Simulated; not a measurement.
The system is Ac.

```
CELL_PARAMETERS angstrom
0.00000 2.65550 2.65550
2.65550 0.00000 2.65550
2.65550 2.65550 0.00000
ATOMIC_POSITIONS crystal
Ac 0.00000 0.00000 0.00000
```

Program: an electronic-structure code. Alike in all runs: potentials or basis built-in PAW earlier set; cell as given; cutoff (eV) 590; smearing fermi-dirac 0.05 eV. Hardware: 2 threads of Arm Neoverse V1, on a shared host.

Q: Order these runs on this cell by their wall time, lowest first.
A. task band structure; level r2SCAN; spin SOC, no magnetisation; k mesh 7 × 7 × 7; points for each segment of the path 14
B. task band structure; level r2SCAN; spin off; k mesh 7 × 7 × 7; points for each segment of the path 14
C. task single point; level PBE; spin off; k mesh 9 × 9 × 9

A: C (1.5 s), B (6.9 s), A (34 s).

Caveats: the magnetic or orbital state may not be the lowest (some runs).
